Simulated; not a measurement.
# A run on Ti2O that went wrong

Intended: Ti2O, PBE, plane waves and PAW. The input:

```yaml
crystal:
  lattice:
    - [2.9193980238, 0.0, 0.0]
    - [-1.4596990119, 2.5282728524, 0.0]
    - [0.0, 0.0, 4.713]
  atoms:
    - { symbol: Ti, position: [0.6666666667, 0.3333333333, 0.27874] }
    - { symbol: Ti, position: [0.3333333333, 0.6666666667, 0.72126] }
    - { symbol: O, position: [0.0, 0.0, 0.0] }
basis:
  ecutwfc: 420
kpoints:
  mp_grid: { grid: [18, 18, 10] }
hamiltonian:
  xc: pbe
scf:
  occupations: { method: gaussian, width: 0.1 }
  max_iter: 12
  convergence: { dr2_threshold: "1e-19 eV" }
output:
  forces: true
  stress: true
  eigenvalues: true
```

Command:

```bash
dft run input.yaml --threads 1 --pin off --max-ram 2560MiB --backend cpu --events-out ev --progress --plain --runs-dir out
```

The program printed (HF is the Harris–Foulkes energy, dr2 the density residual in eV):

```text
Pseudopotential: Ti, paw, valence charge 12, recommended cutoff 420 eV (normal)
Pseudopotential: O, paw, valence charge 6, recommended cutoff 420 eV (normal)
Crystal: 3 atoms, lattice volume = 34.787 Å³
Basis set: ecut = 420 eV, 687 PW (Γ), exchange–correlation on 40×40×64 points (8 copies of the dense FFT grid, shifted against one another)
Bands: 19, of which v1, the nominal top of the filled ones, is band 15 counted from 1 (14 counted from 0)
Symmetry: 12 space group operations
Space group: P-3m1 (ITA 164), of the structure as read, at distance tolerance 3.3e-5 Å
k-points: 330 of 3240
Initial density: superposition of atomic densities, corrected by the library's trained network
SCF iter   1: HF=-5569.578736 eV  Δρ=7.63e-3  dr2=2.38e-2
SCF iter   2: HF=-5569.576442 eV  Δρ=4.66e-3  dr2=1.25e-2
SCF iter   3: HF=-5569.574517 eV  Δρ=2.41e-3  dr2=3.27e-3
SCF iter   4: HF=-5569.573750 eV  Δρ=4.07e-4  dr2=8.86e-5
   ...
SCF iter  10: HF=-5569.573770 eV  Δρ=1.65e-8  dr2=3.61e-14
SCF iter  11: HF=-5569.573770 eV  Δρ=1.84e-9  dr2=7.98e-16
SCF iter  12: HF=-5569.573770 eV  Δρ=6.79e-10  dr2=1.35e-16
Error: did not converge after 12 iterations: dr2 = 1.35e-16 (threshold 1.00e-19), under the density mixer `msr1`, which `scf.mixing.algorithm: auto` chose by the deck's other keys (type `scf.mixing.algorithm: msr1` to keep it); raise `scf.max_iter`, which need not help a stalled SCF …
```

Question: Name the fault and the cure.

Answer: The fault is an SCF threshold too tight for the iterations allowed. The residual can't fall so far within the iterations allowed. The cure is the default threshold.

Mended input, as a difference:

```diff
 scf:
-  max_iter: 12
-  convergence: { dr2_threshold: "1e-19 eV" }
```

With the mended input the run converges and gives a pressure of 11.89 GPa, a largest force of 1.108 eV/Å, no gap.

The mended run took 20 s on 1 thread of Intel(R) Xeon(R) Processor @ 2.70GHz (shared host), peak memory 0.47 GiB.